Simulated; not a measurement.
Review of an SCF result for VRu

We look at VRu: a measured crystal structure (space group Pm-3m), with 2 atoms per cell. Source: COD entry 1527980, which need not be the ambient phase.

Method: development build ahead of 0.2.0, DFT, PBE, PAW, plane waves, scalar-relativistic.

```yaml
crystal:
  lattice:
    - [3.0, 0.0, 0.0]
    - [0.0, 3.0, 0.0]
    - [0.0, 0.0, 3.0]
  atoms:
    - { symbol: Ru, position: [0.0, 0.0, 0.0], spin: 2.0 }
    - { symbol: V, position: [0.5, 0.5, 0.5], spin: -2.0 }
magnetization:
  spin_polarized: true
hamiltonian:
  xc: pbe
  pseudopotentials: { kind: paw }
basis:
  ecutwfc: 420
kpoints:
  mp_grid: { grid: [10, 10, 10] }
scf:
  occupations: { method: gaussian, width: 0.1 }
  lower_state_search: "off"
output:
  forces: true
  stress: true
```

It took 14 s on 2 threads of x86-64 server CPU, with other jobs on the host, peak memory 0.35 GiB.

The end of the output:

```
SCF converged after 20 iterations
Magnetization: -0.5336 μB (14.2332 up, 14.7668 down)
Absolute magnetization: 0.6423 μB (∫|ρ↑−ρ↓|, with the PAW one-centre terms)
Spin contamination: 0.0116 ħ² per cell (⟨S²⟩ above its minimum at these occupations)
Per-site moments (μB) at R_I (Å): [(0.0457, 1.0717), (-0.5179, 1.0717)]
Free energy (F): -8791.556879 eV
Harris-Foulkes:  -8791.556879 eV  (|F-HF|=2.08e-8)
Internal energy: -8791.541490 eV  (E = F + TS)
E sigma→0 (E₀):  -8791.549185 eV
Entropy (-TS):   -0.015389 eV (-7.694 meV/atom)
Fermi energy:    20.761679 eV
--- Forces (eV/Å), atoms counted from 1 ---
  atom   1  Ru    -0.00000000     0.00000000    -0.00000000
  atom   2  V      0.00000000    -0.00000000     0.00000000
--- Stress (GPa, compression-positive) ---
        1.785522       0.000000       0.000000
        0.000000       1.785522       0.000000
        0.000000       0.000000       1.785522
  P = ⅓ Tr σ = 1.7855 GPa (17.855 kbar)
```

A small moment in a metal is sensitive to the mesh and the smearing. With one magnetic atom in the cell its copies can only be parallel; orders in a larger cell may lie lower.

Site moments are taken inside atomic spheres and don't add up to the total.

Task: Has the SCF ended in the lowest solution? If not, by how much is it too high?

Result: No lower state turned up: it is the lowest of 2 states reached by 13 converged runs, and the next lies 0.9 meV/atom higher (non-magnetic, no gap on the k-mesh). That doesn't prove a ground state. States within about 5 meV/atom are too close for this mesh, smearing and search to settle their order. Only collinear orders within this cell were tried; the true ground state may need a larger cell.
